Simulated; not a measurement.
## C interstitial in AlP

The calculation used DFT PBE, scalar-relativistic, plane waves, PAW. Run with 420 eV cutoff, 3×3×3 k-mesh, Gaussian smearing of 0.01 eV, collinear spin in charge +1 alone.

Host crystal, relaxed:

```
Al P
1.0
     0.00000    2.75367    2.75367
     2.75367    0.00000    2.75367
     2.75367    2.75367    0.00000
Al P
1 1
Direct
  0.00000 0.00000 0.00000
  0.75000 0.75000 0.75000
```

Supercell of 16 atoms, rows in host cell vectors: 0 -2 2; 0 0 2; -2 0 2. Atoms relax at the host's cell, keeping the symmetry that the supercell leaves at the site. The cell is small, so energies carry finite-size errors of tenths of an eV. The host's Kohn–Sham gap is 1.63 eV. Atoms are taken from and returned to the elements' standard states. Charged cells are corrected for image charges with the computed static dielectric tensor (mean 10.4) and aligned with the host's potential at far atoms (alignment terms reach 0.27 eV; the program doubts the alignment in some charges, where it is up to 0.27 eV). No band-filling term is added, and the Fermi level counts from the host's valence band top.

Defect: C interstitial at (0.250, 0.250, 0.250) of the host cell.

**Question.** What is the formation energy of the neutral defect?

**Answer.** 6.15 eV.

**Question.** Does the neutral defect carry a moment, and how do its surroundings relax?

**Answer.** The neutral run had no spin polarisation, so a moment wasn't tested. The nearest neighbours before are 4 Al at 2.38 Å, 6 P at 2.75 Å; after relaxation the atoms near the site are 4 Al at 2.33 Å, 6 P at 2.79 Å; the largest move is 0.06 Å.

**Question.** Charges +2, +1, 0 were computed. Which is stable where in the gap?

**Answer.** Among the charges computed the stable one is +1 at the valence band top, changing to 0 at 0.65 eV. In charge +1, 0 the cell has partly filled bands: a level of the defect may be part filled, the carrier may sit in the host's bands, or levels may cross between the k points, so transitions that involve it are doubtful. Other sites of the defect weren't tried. Levels between neighbouring charges: (+2/+1) -0.44 eV, (+1/0) 0.65 eV.

Cost: 4 runs of about 2.2 core-minutes in all, on Arm Neoverse V2 (shared hosts).